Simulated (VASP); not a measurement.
# MgO2 (Pa-3) in VASP: notebook, part 2 of 3

VASP 6.6.1. Earlier steps stand in the parts before.

## (5) Relaxation of cell and atoms, RPBE+D3

The input, INCAR:

```
PREC = Accurate
ENCUT = 600
EDIFF = 1E-7
ISMEAR = -1
SIGMA = 0.05
LREAL = F
LASPH = T
NELM = 100
ALGO = Normal
ISIF = 3
LWAVE = F
LCHARG = F
GGA = RP
IVDW = 11
IBRION = 2
NSW = 60
EDIFFG = -0.01
```

The input, KPOINTS:

```
regular mesh
0
Gamma
  6 6 6
```

The input, POSCAR:

```
MgO2
1.0
    4.8286124700      0.0000000000      0.0000000000
    0.0000000000      4.8286124700      0.0000000000
    0.0000000000      0.0000000000      4.8286124700
Mg O
4 8
Direct
    0.0000000000      0.0000000000      0.0000000000
    0.5000000000      0.0000000000      0.5000000000
    0.5000000000      0.5000000000      0.0000000000
    0.0000000000      0.5000000000      0.5000000000
    0.5894244400      0.9105755600      0.0894244400
    0.9105755600      0.0894244400      0.5894244400
    0.0894244400      0.5894244400      0.9105755600
    0.4105755600      0.4105755600      0.4105755600
    0.5894244400      0.5894244400      0.5894244400
    0.9105755600      0.4105755600      0.0894244400
    0.0894244400      0.9105755600      0.4105755600
    0.4105755600      0.0894244400      0.9105755600
```

Potentials or basis: VASP PAW PBE potentials, release 64 (Mg, O).

Run with:

```bash
$ cat potpaw_PBE.64/Mg/POTCAR potpaw_PBE.64/O/POTCAR > POTCAR
$ mpirun -np 1 vasp_std > vasp.out
```

OUTCAR:

```text
PREC = Accurate
   ENCUT = 600
   EDIFF = 1E-7
   ISMEAR = -1
   LREAL = F
   LASPH = T
   NELM = 100
   ISIF = 3
   GGA = RP
   IVDW = 11
   IBRION = 2
   NSW = 60
   EDIFFG = -0.01
 IVDW          = 11

 ion  position               nearest neighbor table
   1  0.000  0.000  0.000-   5 2.07   6 2.07   7 2.07  10 2.07  11 2.07  12 2.07   2 3.41   3 3.41
                             4 3.41   2 3.41   4 3.41   3 3.41   4 3.41   4 3.41   2 3.41   3 3.41
   2  0.500  0.000  0.500-   5 2.07   6 2.07   8 2.07   9 2.07  11 2.07  12 2.07   1 3.41   3 3.41
                             4 3.41   1 3.41   3 3.41   3 3.41   4 3.41   3 3.41   1 3.41   4 3.41
   3  0.500  0.500  0.000-   5 2.07   7 2.07   8 2.07   9 2.07  10 2.07  12 2.07   1 3.41   2 3.41
                             4 3.41   2 3.41   4 3.41   1 3.41   2 3.41   2 3.41   1 3.41   4 3.41
   4  0.000  0.500  0.500-   6 2.07   7 2.07   8 2.07   9 2.07  10 2.07  11 2.07   1 3.41   2 3.41
                             3 3.41   1 3.41   3 3.41   1 3.41   2 3.41   1 3.41   2 3.41   3 3.41
   5  0.589  0.911  0.089-  12 1.50   2 2.07   3 2.07   1 2.07
   6  0.911  0.089  0.589-  11 1.50   2 2.07   4 2.07   1 2.07
   7  0.089  0.589  0.911-  10 1.50   3 2.07   4 2.07   1 2.07
   8  0.411  0.411  0.411-   9 1.50   3 2.07   4 2.07   2 2.07
   9  0.589  0.589  0.589-   8 1.50   3 2.07   4 2.07   2 2.07
  10  0.911  0.411  0.089-   7 1.50   3 2.07   4 2.07   1 2.07
  11  0.089  0.911  0.411-   6 1.50   2 2.07   4 2.07   1 2.07
  12  0.411  0.089  0.911-   5 1.50   2 2.07   3 2.07   1 2.07

  LATTYP: Found a simple cubic cell.
 ALAT       =     4.8286124700

  Lattice vectors:

 A1 = (   4.8286124700,   0.0000000000,   0.0000000000)
 A2 = (   0.0000000000,   4.8286124700,   0.0000000000)
 A3 = (   0.0000000000,   0.0000000000,   4.8286124700)

Analysis of symmetry for initial positions (statically):
=====================================================================
 Subroutine PRICEL returns:
 Original cell was already a primitive cell.

 Routine SETGRP: Setting up the symmetry group for a
 simple cubic supercell.

 Subroutine GETGRP returns: Found 24 space group operations
 (whereof  6 operations were pure point group operations)
 out of a pool of 48 trial point group operations.

The static configuration has the point symmetry S_6 .
 The point group associated with its full space group is T_h .

Analysis of symmetry for dynamics (positions and initial velocities):
=====================================================================
 Subroutine PRICEL returns:
 Original cell was already a primitive cell.

 Routine SETGRP: Setting up the symmetry group for a
 simple cubic supercell.

 Subroutine GETGRP returns: Found 24 space group operations
 (whereof  6 operations were pure point group operations)
 out of a pool of 48 trial point group operations.

The dynamic configuration has the point symmetry S_6 .
 The point group associated with its full space group is T_h .

 Subroutine INISYM returns: Found 24 space group operations
 (whereof  6 operations are pure point group operations),
 and found     1 'primitive' translations

----------------------------------------------------------------------------------------

                                     Primitive cell

  volume of cell :     112.5815

  direct lattice vectors                    reciprocal lattice vectors
     4.828612470  0.000000000  0.000000000     0.207098831  0.000000000  0.000000000
     0.000000000  4.828612470  0.000000000     0.000000000  0.207098831  0.000000000
     0.000000000  0.000000000  4.828612470     0.000000000  0.000000000  0.207098831

  length of vectors
     4.828612470  4.828612470  4.828612470     0.207098831  0.207098831  0.207098831

  position of ions in fractional coordinates (direct lattice)
     0.000000000  0.000000000  0.000000000
[... 34 lines left out ...]

 Generating k-lattice:

  Cartesian coordinates                     Fractional coordinates (reciprocal lattice)
     0.034516472  0.000000000  0.000000000     0.166666667  0.000000000  0.000000000
     0.000000000  0.034516472  0.000000000     0.000000000  0.166666667  0.000000000
     0.000000000  0.000000000  0.034516472     0.000000000  0.000000000  0.166666667

  Length of vectors
     0.034516472  0.034516472  0.034516472

  Shift w.r.t. Gamma in fractional coordinates (k-lattice)
     0.000000000  0.000000000  0.000000000

 Subroutine IBZKPT returns following result:
 ===========================================

 Found     24 irreducible k-points:

 Following reciprocal coordinates:
            Coordinates               Weight
  0.000000  0.000000  0.000000      1.000000
  0.166667  0.000000  0.000000      6.000000
  0.333333  0.000000  0.000000      6.000000
  0.500000  0.000000  0.000000      3.000000
  0.166667  0.166667  0.000000     12.000000
  0.333333  0.166667  0.000000     12.000000
[... 16 lines left out ...]
  0.500000  0.500000  0.333333      6.000000
  0.500000  0.500000  0.500000      1.000000
   k-points           NKPTS =     24   k-points in BZ     NKDIM =     24   number of bands    NBANDS=     35
   number of dos      NEDOS =    301   number of ions     NIONS =     12
   total plane-waves  NPLWV =  64000
   dimension x,y,z NGX =    40 NGY =   40 NGZ =   40
   dimension x,y,z NGXF=    80 NGYF=   80 NGZF=   80
   ions per type =               4   8
   NGX,Y,Z   is equivalent  to a cutoff of  13.77, 13.77, 13.77 a.u.
   NGXF,Y,Z  is equivalent  to a cutoff of  27.54, 27.54, 27.54 a.u.
 SYSTEM =  unknown system
   PREC   = accura    normal or accurate (medium, high low for compatibility)
   ISTART =      0    job   : 0-new  1-cont  2-samecut
   ICHARG =      2    charge: 1-file 2-atom 10-const
   ISPIN  =      1    spin polarized calculation?
   LNONCOLLINEAR =      F non collinear calculations
   LSORBIT =      F    spin-orbit coupling
   LASPH  =      T    aspherical Exc in radial PAW
   ENCUT  =  600.0 eV  44.10 Ry    6.64 a.u.   9.64  9.64  9.64*2*pi/ulx,y,z
   NELM   =    100;   NELMIN=  2; NELMDL= -5     # of ELM steps
   EDIFF  = 0.1E-06   stopping-criterion for ELM
   LREAL  =      F    real-space projection
   EDIFFG = -.1E-01   stopping-criterion for IOM
   NSW    =     60    number of steps for IOM
   IBRION =      2    ionic relax: 0-MD 1-quasi-New 2-CG
   NFREE  =      1    steps in history (QN), initial steepest desc. (CG)
   ISIF   =      3    stress and relaxation
   ISYM   =      2    0-nonsym 1-usesym 2-fastsym
   POTIM  = 0.5000    time-step for ionic-motion
   TEBEG  =    0.0;   TEEND  =   0.0 temperature during run
   PSTRESS=    0.0 pullay stress
   NELECT =      56.0000    total number of electrons
   NUPDOWN=      -1.0000    fix difference up-down
   EMIN   =  10.00;   EMAX   =-10.00  energy-range for DOS
   EFERMI =   0.00;   METHOD = LEGACY
   ISMEAR =    -1;   SIGMA  =   0.05  broadening in eV -4-tet -1-fermi 0-gaus
   EFERMI_NEDOS =   21; number of points for ismear=-14 and -15
   IALGO  =     38    algorithm
   IMIX   =      4    mixing-type and parameters
     AMIX     =   0.40;   BMIX     =  1.00
     AMIX_MAG =   1.60;   BMIX_MAG =  1.00
  volume/ion in A,a.u.               =       9.38        63.31
  Fermi-wavevector in a.u.,A,eV,Ry     =   1.297125  2.451211 22.892254  1.682533
  Thomas-Fermi vector in A             =   2.428537
   LORBIT       =      0    0 simple, 1 ext, 2 COOP (PROOUT), +10 PAW based schemes
   GGA     = RP    functional components
   LHFCALC =     F    Hartree Fock is set to
   AEXX    =    0.0000 exact exchange contribution
   IVDW    =    11    specifies the selected vdW correction
   LEPSILON=     F    determine dielectric tensor
   LRPA    =     F    only Hartree local field effects (RPA)
 conjugate gradient relaxation of ions
 non-spin polarized calculation
  energy-cutoff  :      600.00
  volume of cell :      112.58
 maximum number of plane-waves:      3840
 NGX is ok and might be reduce to    40
   NGX = 19   NGY = 19   NGZ = 19

--------------------------------------- Ionic step        1  -------------------------------------------

 number of electron      55.9999988 magnetization

 Free energy of the ion-electron system (eV)
  ---------------------------------------------------
  ext. energy  EPLUGINS =         0.00000000
  ---------------------------------------------------
  free energy    TOTEN  =       -62.15578982 eV

  energy without entropy =      -62.15578982  energy(sigma->0) =      -62.15578982

------------------------ aborting loop because EDIFF is reached ----------------------------------------

 Edisp (eV)   -3.13932

 E8    (eV) :    -0.6182
[... 191 lines left out ...]
--------------------------------------- Ionic step        5  -------------------------------------------

 number of electron      55.9999960 magnetization

 Free energy of the ion-electron system (eV)
  ---------------------------------------------------
  ext. energy  EPLUGINS =         0.00000000
  ---------------------------------------------------
  free energy    TOTEN  =       -62.36304396 eV

  energy without entropy =      -62.36304396  energy(sigma->0) =      -62.36304396

 E-fermi :   3.8515     XC(G=0): -10.2605

 val. band max:        2.7477951593   @ k =   0.0000   0.0000   0.0000
 cond. band min:       6.5672304128   @ k =   0.3333   0.1667   0.1667
 fundamental gap:      3.8194352536
 Fermi energy:         3.8514811823

 k-point     1 :       0.0000    0.0000    0.0000
  band No.  band energies     occupation
      1     -18.0871      2.00000
      2     -17.3571      2.00000
      3     -17.3571      2.00000
      4     -17.3571      2.00000
      5     -12.0648      2.00000
      6     -12.0648      2.00000
[... 944 lines left out ...]
  FREE ENERGIE OF THE ION-ELECTRON SYSTEM (eV)
  ---------------------------------------------------
  free  energy   TOTEN  =       -65.4016883366 eV

  energy  without entropy=      -65.4016883365  energy(sigma->0) =      -65.40168834

 reached required accuracy - stopping structural energy minimisation
```

It took 5.5 min on 1 thread of Intel Xeon Platinum 8375C at 2.90GHz (Ice Lake), shared host; peak memory 0.3 GiB.

Results:

* Free energy: -65.4017 eV
* Relaxed volume: 9.82 Å³/atom
* Relaxed cell: a = 4.903 Å, b = 4.903 Å, c = 4.903 Å, α = 90.00°, β = 90.00°, γ = 90.00°
* Space group after relaxing (to 0.05 Å): Pa-3 (No. 205)
* Energy gained by relaxing: 8.9 meV/atom
* Ionic steps: 5
* Pressure after relaxing: 0.0 GPa
* Band gap on the k mesh: 3.82 eV, indirect (least direct gap 3.93 eV)
* Dispersion energy per atom: -0.253 eV

Step by step:
| step | energy change (eV) | largest force (eV/Å) | pressure (GPa) | volume (Å³) |
| --- | --- | --- | --- | --- |
| 1 | 0.0000 | 0.2381 | 6.78 | 112.58 |
| 2 | -0.0662 | 0.5773 | -2.25 | 119.18 |
| 3 | -0.0928 | 0.3176 | 0.70 | 116.79 |
| 4 | -0.1040 | 0.1418 | -0.27 | 118.35 |
| 5 | -0.1066 | 0.0003 | 0.01 | 117.88 |

Final structure:
```yaml
crystal:
  lattice:
    - [4.90322, 0.00000, 0.00000]
    - [0.00000, 4.90322, 0.00000]
    - [0.00000, 0.00000, 4.90322]
  atoms:
    - { symbol: Mg, position: [0.00000, 0.00000, 0.00000] }
    - { symbol: Mg, position: [0.50000, 0.00000, 0.50000] }
    - { symbol: Mg, position: [0.50000, 0.50000, 0.00000] }
    - { symbol: Mg, position: [0.00000, 0.50000, 0.50000] }
    - { symbol: O, position: [0.58926, 0.91074, 0.08926] }
    - { symbol: O, position: [0.91074, 0.08926, 0.58926] }
    - { symbol: O, position: [0.08926, 0.58926, 0.91074] }
    - { symbol: O, position: [0.41074, 0.41074, 0.41074] }
    - { symbol: O, position: [0.58926, 0.58926, 0.58926] }
    - { symbol: O, position: [0.91074, 0.41074, 0.08926] }
    - { symbol: O, position: [0.08926, 0.91074, 0.41074] }
    - { symbol: O, position: [0.41074, 0.08926, 0.91074] }
```

Levels at points of the mesh, in eV from the valence-band top:
```tsv
k point	band 25	band 26	band 27	band 28	band 29	band 30	band 31	band 32
(0.00, 0.00, 0.00)	-0.44	-0.44	0.00	0.00	4.40	4.40	4.40	4.44
(0.50, 0.00, 0.00)	-0.66	-0.66	-0.11	-0.11	3.87	3.87	4.29	4.29
(0.50, 0.50, 0.00)	-0.47	-0.47	-0.47	-0.47	4.08	4.08	4.08	4.08
(0.50, 0.50, 0.50)	-0.53	-0.53	-0.53	-0.53	4.35	4.35	4.35	4.35
```

Caveat: the PAW data sets were made with another functional, which shifts forces and pressure a little. A k mesh can miss the band edges.

[end of part 2 of 3]
